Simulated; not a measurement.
This input for ZrO2 was spoiled on purpose:

```yaml
crystal:
  lattice:
    - [3.6208211003, 0.0, 0.0]
    - [0.0, 3.6208211003, 0.0]
    - [0.0, 0.0, 5.2831522578]
  atoms:
    - { symbol: Zr, position: [0.0, 0.0, 0.0] }
    - { symbol: Zr, position: [0.5, 0.5, 0.5] }
    - { symbol: O, position: [0.0, 0.5, 0.1928116375] }
    - { symbol: O, position: [0.0, 0.5, 0.6928116375] }
    - { symbol: O, position: [0.5, 0.0, 0.3071883625] }
    - { symbol: O, position: [0.5, 0.0, 0.8071883625] }
basis:
  ecutwfc: 420
  ecutrho_ratio: 1
kpoints:
  mp_grid: { grid: [6, 6, 4] }
hamiltonian:
  xc: pbe
scf:
  occupations: { method: gaussian, width: 0.05 }
  max_iter: 60
output:
  forces: true
  stress: true
magnetization:
  noncollinear: true
  spin_orbit: true
```

Launched as:
```sh
dft run input.yaml --threads 4 --pin off --max-ram 7168MiB --backend cpu --events-out ev --progress --plain --runs-dir out
```

What the program printed:

```
Warning: basis.ecutrho_ratio = 1 (ecutrho = 420 eV) is below the records' recommended 1680 eV
```

```
SCF iter   1: F=—  HF=-10651.340144 eV  |F-HF|=—  |Δ(HF+E_count)|=         —  Δρ=6.15e-2  dr2=2.46e0  dr2_m=0.00e0 (ungated)  ethr=3.10e-3  |M|=0.00e0 ∫|m|=0.00e0 μB  |m|>n=0.0e0 m-floor=0.0e0 τ_xc=0.0e0  β_m=0.30  ⟨swp⟩=6.0  Hψ=8214  notcnv=0
SCF iter   2: F=—  HF=-10651.108231 eV  |F-HF|=—  |Δ(HF+E_count)|=   2.32e-1  Δρ=4.17e-2  dr2=9.87e-1  dr2_m=0.00e0 (ungated)  ethr=3.10e-3  |M|=0.00e0 ∫|m|=0.00e0 μB  |m|>n=0.0e0 m-floor=0.0e0 τ_xc=0.0e0  β_m=0.51  ⟨swp⟩=3.0  Hψ=3195  notcnv=0  defer=98
SCF iter   3: F=—  HF=-10651.075802 eV  |F-HF|=—  |Δ(HF+E_count)|=   3.24e-2  Δρ=1.57e-2  dr2=1.73e-1  dr2_m=0.00e0 (ungated)  ethr=2.06e-3  |M|=0.00e0 ∫|m|=0.00e0 μB  |m|>n=0.0e0 m-floor=0.0e0 τ_xc=0.0e0  β_m=0.59  ⟨swp⟩=3.0  Hψ=3346  notcnv=0  defer=124
SCF iter   4: F=—  HF=-10651.076571 eV  |F-HF|=—  |Δ(HF+E_count)|=   7.69e-4  Δρ=3.55e-3  dr2=7.13e-3  dr2_m=0.00e0 (ungated)  ethr=3.61e-4  |M|=0.00e0 ∫|m|=0.00e0 μB  |m|>n=0.0e0 m-floor=0.0e0 τ_xc=0.0e0  β_m=0.80  ⟨swp⟩=2.1  Hψ=2734  notcnv=0  defer=124
SCF iter   5: F=—  HF=-10651.078372 eV  |F-HF|=—  |Δ(HF+E_count)|=   1.80e-3  Δρ=6.26e-4  dr2=2.40e-4  dr2_m=0.00e0 (ungated)  ethr=1.48e-5  |M|=0.00e0 ∫|m|=0.00e0 μB  |m|>n=0.0e0 m-floor=0.0e0 τ_xc=0.0e0  β_m=0.90  ⟨swp⟩=2.9  Hψ=2788  notcnv=0  defer=124
SCF iter   6: F=—  HF=-10651.078582 eV  |F-HF|=—  |Δ(HF+E_count)|=   2.10e-4  Δρ=1.10e-4  dr2=5.10e-6  dr2_m=0.00e0 (ungated)  ethr=5.01e-7  |M|=0.00e0 ∫|m|=0.00e0 μB  |m|>n=0.0e0 m-floor=0.0e0 τ_xc=0.0e0  β_m=0.95  ⟨swp⟩=2.2  Hψ=2566  notcnv=0  defer=124
SCF iter   7: F=—  HF=-10651.078587 eV  |F-HF|=—  |Δ(HF+E_count)|=   4.75e-6  Δρ=1.84e-5  dr2=1.30e-7  dr2_m=0.00e0 (ungated)  ethr=1.06e-8  |M|=0.00e0 ∫|m|=0.00e0 μB  |m|>n=0.0e0 m-floor=0.0e0 τ_xc=0.0e0  β_m=0.97  ⟨swp⟩=2.0  Hψ=3202  notcnv=0  defer=124
SCF iter   8: F=-10651.078587 eV  HF=-10651.078587 eV  |F-HF|=3.80e-9  |Δ(HF+E_count)|=   1.91e-7  Δρ=2.96e-6  dr2=3.63e-9  dr2_m=0.00e0 (ungated)  ethr=2.08e-10  |M|=0.00e0 ∫|m|=0.00e0 μB  |m|>n=0.0e0 m-floor=0.0e0 τ_xc=0.0e0  ⟨swp⟩=3.9  Hψ=5080  notcnv=0
```

```
SCF 1 converged in 8 iterations: F = -10651.078587 eV  dr2 = 3.63e-9
SCF converged after 8 iterations
Magnetization: |M| = 0.0000 μB,  M = (+0.0000, +0.0000, +0.0000) μB
Absolute magnetization: 0.0000 μB (∫|m|)
  site 0: m = (+0.0000, +0.0000, +0.0000) μB, |m| = 0.0000 μB  (R = 0.86 Å)
  site 1: m = (+0.0000, +0.0000, +0.0000) μB, |m| = 0.0000 μB  (R = 0.86 Å)
  site 2: m = (+0.0000, +0.0000, +0.0000) μB, |m| = 0.0000 μB  (R = 0.86 Å)
  site 3: m = (+0.0000, +0.0000, +0.0000) μB, |m| = 0.0000 μB  (R = 0.86 Å)
  site 4: m = (+0.0000, +0.0000, +0.0000) μB, |m| = 0.0000 μB  (R = 0.86 Å)
  site 5: m = (+0.0000, +0.0000, +0.0000) μB, |m| = 0.0000 μB  (R = 0.86 Å)
Free energy (F): -10651.078587 eV
E sigma→0 (E₀):  -10651.078587 eV
Fermi energy:    12.787750 eV
--- Forces (eV/Å), atoms counted from 1 ---
  atom   1  Zr     0.00000000     0.00000000     0.00000000
  atom   2  Zr     0.00000000     0.00000000     0.00000000
  atom   3  O      0.00000000     0.00000000     0.00556953
  atom   4  O      0.00000000     0.00000000     0.00556953
  atom   5  O      0.00000000     0.00000000    -0.00556953
  atom   6  O      0.00000000     0.00000000    -0.00556953
--- Stress (GPa, compression-positive) ---
        4.757346       0.000000       0.000000
        0.000000       4.757346       0.000000
        0.000000       0.000000       3.944532
  P = ⅓ Tr σ = 4.4864 GPa (44.864 kbar)
settings of this run that can trade accuracy for cost: basis.ecutrho_ratio < 4. Do not mix this run's numbers with those of runs without the same settings; the input reference describes each key
```

Task: What is wrong with it?

Result: A density cutoff of only 1 times the waves' cutoff, where the density, a product of two waves, needs 4 times. Against the sound input: basis.ecutrho_ratio: 4 → 1 (the cap on iterations is only a precaution).

The run converged all the same; its warnings (cutoff below recommended) point to the fault. Its energy lies -253 meV/atom from the sound one. Run time: 7.4 s on 4 threads of Arm Neoverse V2 (shared host), peak memory 0.73 GiB. The run before the change (PBE with spin–orbit coupling, 420 eV, 6×6×4 mesh) gave:

```tsv
run	P (GPa)	gap on the mesh (eV)	cell moment (μB)	largest force component (eV/Å)
sound	0.0	4.06	0.00 (no moment typed)	0.002
spoiled	4.5	4.13	0.00 (no moment typed)	0.006
```

The chain of runs began from a cell as deposited in COD, expanded in volume.

Of that run: Kohn–Sham gaps of semilocal functionals lie under measured ones, often by a third or more.
